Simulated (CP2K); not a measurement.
# Mg3Si (Pmm2) in CP2K: reference runs, part 2 of 2

CP2K 2026.2.

## 3. Single point, PBE (atoms moved at random, drawn with an rms of 0.05 Å)

Input file mg3si_scf.inp:

```
&GLOBAL
  PROJECT mg3si_scf
  RUN_TYPE ENERGY_FORCE
  PRINT_LEVEL LOW
&END GLOBAL
&FORCE_EVAL
  METHOD QS
  STRESS_TENSOR ANALYTICAL
  &DFT
    BASIS_SET_FILE_NAME BASIS_MOLOPT_UZH
    POTENTIAL_FILE_NAME POTENTIAL_UZH
    &MGRID
      CUTOFF 1400
      REL_CUTOFF 60
      NGRIDS 5
    &END MGRID
    &QS
      METHOD GPW
      EPS_DEFAULT 1.0E-10
    &END QS
    &KPOINTS
      SCHEME MONKHORST-PACK 9 6 5
      GAMMA_CENTERED T
      SYMMETRY T
      SYMMETRY_BACKEND SPGLIB
    &END KPOINTS
    &SCF
      SCF_GUESS ATOMIC
      EPS_SCF 1.0E-6
      MAX_SCF 100
      ADDED_MOS 14
      CHOLESKY OFF
      EPS_EIGVAL 1.0E-7
      &DIAGONALIZATION ON
        ALGORITHM STANDARD
      &END DIAGONALIZATION
      &MIXING ON
        METHOD BROYDEN_MIXING
        ALPHA 0.4
        BETA 1.5
        NBUFFER 8
      &END MIXING
      &SMEAR ON
        METHOD FERMI_DIRAC
        ELECTRONIC_TEMPERATURE [K] 580.226
      &END SMEAR
    &END SCF
    &XC
      &XC_FUNCTIONAL
        &GGA_X_PBE
        &END GGA_X_PBE
        &GGA_C_PBE
        &END GGA_C_PBE
      &END XC_FUNCTIONAL
    &END XC
    &PRINT
      &KPOINTS ON
      &END KPOINTS
      &MULLIKEN ON
      &END MULLIKEN
      &MO ON
        ENERGIES T
        OCCUPATION_NUMBERS T
        &EACH
          QS_SCF 0
        &END EACH
        ADD_LAST NUMERIC
      &END MO
      &LOWDIN ON
      &END LOWDIN
      &HIRSHFELD ON
        SHAPE_FUNCTION DENSITY
      &END HIRSHFELD
    &END PRINT
  &END DFT
  &SUBSYS
    &CELL
      A 3.1272510000 0.0000000000 0.0000000000
      B 0.0000000000 4.9351920000 0.0000000000
      C 0.0000000000 0.0000000000 5.1963370000
      PERIODIC XYZ
    &END CELL
    &COORD
      Si  1.5747929133 -0.0425610958 0.8134553793
      Mg  1.5657176309 2.4798648873 4.3094781642
      Mg  -0.0052569089 2.4862016738 1.6969781668
      Mg  0.0206398566 -0.0141294547 3.5051735343
    &END COORD
    &KIND Si
      BASIS_SET TZVP-MOLOPT-PBE-GTH-q4
      POTENTIAL GTH-PBE-q4
    &END KIND
    &KIND Mg
      BASIS_SET TZVP-MOLOPT-PBE-GTH-q10
      POTENTIAL GTH-PBE-q10
    &END KIND
    &PRINT
      &ATOMIC_COORDINATES ON
      &END ATOMIC_COORDINATES
      &CELL ON
      &END CELL
    &END PRINT
  &END SUBSYS
  &PRINT
    &FORCES ON
    &END FORCES
    &STRESS_TENSOR ON
    &END STRESS_TENSOR
  &END PRINT
&END FORCE_EVAL
```

Potentials or basis: POTENTIAL_UZH Si GTH-PBE-q4, Mg GTH-PBE-q10; TZVP-MOLOPT-PBE-GTH basis.

Started as:

```console
$ OMP_NUM_THREADS=1 mpirun -n 3 cp2k.psmp -i mg3si_scf.inp -o mg3si_scf.out
```

mg3si_scf.out:

```text

 CP2K| version string:                                       CP2K version 2026.2
 CP2K| Input file name                                             mg3si_scf.inp

 GLOBAL| Force Environment number                                              1
 GLOBAL| Basis set file name                                    BASIS_MOLOPT_UZH
 GLOBAL| Potential file name                                       POTENTIAL_UZH
 GLOBAL| MM Potential file name                                     MM_POTENTIAL
 GLOBAL| Coordinate file name                                      __STD_INPUT__
 GLOBAL| Method name                                                        CP2K
 GLOBAL| Project name                                                  mg3si_scf
 GLOBAL| Run type                                                   ENERGY_FORCE
 GLOBAL| FFT library                                                       FFTW3
 GLOBAL| Diagonalization library                                       ScaLAPACK
 GLOBAL| Cholesky decomposition library                                ScaLAPACK
 GLOBAL| DGEMM library                                                      BLAS
 GLOBAL| Direct generalized diagonalization requested                          F
 GLOBAL| Matrix multiplication library                                 ScaLAPACK
 GLOBAL| Global print level                                                  LOW
 GLOBAL| Total number of message passing processes                             3
 GLOBAL| Number of threads for this process                                    1
 GLOBAL| CPU model name                                                  UNKNOWN

 CELL| Volume [angstrom^3]:                                            80.198104
 CELL| Vector a [angstrom]:       3.127     0.000     0.000   |a| =     3.127251
 CELL| Vector b [angstrom]:       0.000     4.935     0.000   |b| =     4.935192
 CELL| Vector c [angstrom]:       0.000     0.000     5.196   |c| =     5.196337
 CELL| Angle (b,c), alpha [degree]:                                    90.000000
 CELL| Angle (a,c), beta  [degree]:                                    90.000000
 CELL| Angle (a,b), gamma [degree]:                                    90.000000
 CELL| Numerically orthorhombic:                                             YES
 CELL| Periodicity                                                           XYZ

 CELL_REF| Volume [angstrom^3]:                                        80.198104
 CELL_REF| Vector a [angstrom     3.127     0.000     0.000   |a| =     3.127251
 CELL_REF| Vector b [angstrom     0.000     4.935     0.000   |b| =     4.935192
 CELL_REF| Vector c [angstrom     0.000     0.000     5.196   |c| =     5.196337
 CELL_REF| Angle (b,c), alpha [degree]:                                90.000000
 CELL_REF| Angle (a,c), beta  [degree]:                                90.000000
 CELL_REF| Angle (a,b), gamma [degree]:                                90.000000
 CELL_REF| Numerically orthorhombic:                                         YES
 CELL_REF| Periodicity                                                       XYZ

[... 9 lines left out ...]

  Total number of            - Atomic kinds:                                   2
                             - Atoms:                                          4
                             - Shell sets:                                     4
                             - Shells:                                        25
                             - Primitive Cartesian functions:                 25
                             - Cartesian basis functions:                     48
                             - Spherical basis functions:                     47

  Maximum angular momentum of- Orbital basis functions:                        2
                             - Local part of the GTH pseudopotential:          2
                             - Non-local part of the GTH pseudopotential:      2

 MODULE QUICKSTEP: ATOMIC COORDINATES IN ANGSTROM

   Atom Kind Element         X             Y             Z       Z(eff)     Mass
[... 102 lines left out ...]
     5 Broy./Diag. 0.40E+00     0.01315593      -193.8922591049  1.01E-01
     6 Broy./Diag. 0.40E+00     0.00452098      -193.8772592160  1.50E-02
     7 Broy./Diag. 0.40E+00     0.00088054      -193.8825693167 -5.31E-03
     8 Broy./Diag. 0.40E+00     0.00041063      -193.8782083115  4.36E-03
     9 Broy./Diag. 0.40E+00     0.00012060      -193.8770596805  1.15E-03
    10 Broy./Diag. 0.40E+00     0.00012704      -193.8778314328 -7.72E-04
    11 Broy./Diag. 0.40E+00     0.00002604      -193.8780639398 -2.33E-04
    12 Broy./Diag. 0.40E+00     0.00001418      -193.8780472570  1.67E-05
    13 Broy./Diag. 0.40E+00     0.00000410      -193.8780376002  9.66E-06
    14 Broy./Diag. 0.40E+00     0.00000052      -193.8780447867 -7.19E-06

  *** SCF run converged in    14 steps ***

  Electronic density on regular grids:        -33.9999999967        0.0000000033
  Core density on regular grids:               33.9999999991       -0.0000000009
  Total charge density on r-space grids:        0.0000000024
  Total charge density g-space grids:           0.0000000024

  Overlap energy of the core charge distribution:               0.00000000000000
  Self energy of the core charge distribution:               -449.46042734768940
  Core Hamiltonian energy:                                    131.91706197811172
  Hartree energy:                                             150.70155757298704
  Exchange-correlation energy:                                -27.03563618488933
  Electronic entropic energy:                                  -0.00060080458658
  Fermi energy:                                                 0.22985269062885

  Total energy:                                              -193.87804478665558
  Total energy (extrapolated to T->0):                       -193.87774438436230

 MO| EIGENVALUES AND OCCUPATION NUMBERS FOR K POINT 1
 MO|
 MO|  Index      Eigenvalue [a.u.]        Eigenvalue [eV]             Occupation
 MO|      1              -2.572231             -69.993974               2.000000
 MO|      2              -2.569642             -69.923508               2.000000
 MO|      3              -2.561760             -69.709035               2.000000
 MO|      4              -1.351895             -36.786943               2.000000
 MO|      5              -1.351314             -36.771125               2.000000
 MO|      6              -1.350732             -36.755280               2.000000
[... 504 lines left out ...]
 MO|     30               0.804261              21.885043               0.000000
 MO|     31               0.887462              24.149066               0.000000
 MO| Sum:                                                              34.001585
 MO| E(Fermi):            0.229853 a.u.          6.254610 eV

 [... the levels of further k-points ...]

 !-----------------------------------------------------------------------------!
                     Mulliken Population Analysis

 #  Atom  Element  Kind  Atomic population                           Net charge
       1     Si       1          4.358710                             -0.358710
       2     Mg       2         10.015513                             -0.015513
       3     Mg       2          9.825473                              0.174527
       4     Mg       2          9.800305                              0.199695
 # Total charge                             34.000000                  0.000000

 !-----------------------------------------------------------------------------!

 !-----------------------------------------------------------------------------!
                           Hirshfeld Charges

  #Atom  Element  Kind  Ref Charge     Population                    Net charge
      1       Si     1       4.000          4.222                        -0.222
      2       Mg     2      10.000          9.953                         0.047
      3       Mg     2      10.000          9.909                         0.091
      4       Mg     2      10.000          9.915                         0.085

  Total Charge                                                           -0.000
 !-----------------------------------------------------------------------------!

 LOWDIN POPULATION ANALYSIS

 #  Atom  Element  Kind  Atomic population                           Net charge
       1     Si       1          4.726560                             -0.726560
       2     Mg       2          9.873224                              0.126776
       3     Mg       2          9.696211                              0.303789
       4     Mg       2          9.704005                              0.295995
 # Total charge                             34.000000                  0.000000

 ENERGY| Total FORCE_EVAL ( QS ) energy [hartree]           -193.878044194354089

 FORCES| Atomic forces [hartree/bohr]
 FORCES|   Atom     x               y               z               |f|
 FORCES|      1 -8.93306766E-05  2.03951778E-03  1.23182094E-03   2.38432287E-03
 FORCES|      2 -1.61824231E-03 -8.10163634E-03  5.60121761E-03   9.98142566E-03
 FORCES|      3  4.95640060E-03 -4.01520947E-03 -1.06087480E-02   1.23787458E-02
 FORCES|      4 -1.51339111E-03  7.50118210E-03  1.74443246E-04   7.65431356E-03
 FORCES| Sum     1.73543651E-03 -2.57614593E-03 -3.60126620E-03
 FORCES| Total atomic force                                       4.75577396E-03

 STRESS| Analytical stress tensor [bar]
 STRESS|                        x                   y                   z
 STRESS|      x        3.66295384721E+03  -1.52479288264E+02   4.68919156565E+02
 STRESS|      y       -1.52479288264E+02   1.50109863537E+04   7.30652242660E+02
 STRESS|      z        4.68919156565E+02   7.30652242660E+02   1.72618994341E+04
 STRESS| 1/3 Trace                                             1.19786132117E+04
 STRESS| Determinant                                           9.43375783114E+11

 STRESS| Eigenvectors and eigenvalues of the analytical stress tensor [bar]
 STRESS|                        1                   2                   3
 STRESS| Eigenvalues   3.64402136907E+03   1.48015812918E+04   1.74902369742E+04
 STRESS|      x           0.999255694539     -0.024933477994      0.029434310006
 STRESS|      y           0.015670032743      0.959609702090      0.280897970318
 STRESS|      z          -0.035249212818     -0.280227659823      0.959286167765
```

Hardware: 3 MPI ranks of Arm Neoverse V2, shared host.

What came out:

```
Free energy            : -5275.6899 eV
Pressure               : 1.2 GPa
Band gap on the k mesh : none (metal or under the smearing width)
Mulliken charges       : Si -0.36; Mg -0.02, +0.17, +0.20 e
Hirshfeld charges      : Si -0.22; Mg +0.05, +0.09 e
```

Stress tensor (GPa, compression positive):
```
 0.37 -0.02  0.05
-0.02  1.50  0.07
 0.05  0.07  1.73
```

Levels at points of the mesh, in eV from the Fermi level:
```tsv
k point	band 14	band 15	band 16	band 17	band 18	band 19	band 20	band 21
(0.00, 0.00, 0.00)	-4.26	-3.53	-3.23	-1.80	2.08	2.61	3.91	4.05
(0.00, 0.50, 0.00)	-6.61	-2.93	-2.13	-1.82	-0.33	4.31	4.47	5.60
```

Caveat: Mulliken charges move with the basis; the magnetic or orbital state may not be the lowest; the basis of atomic orbitals isn't converged, which shifts pressures, moduli and gaps.
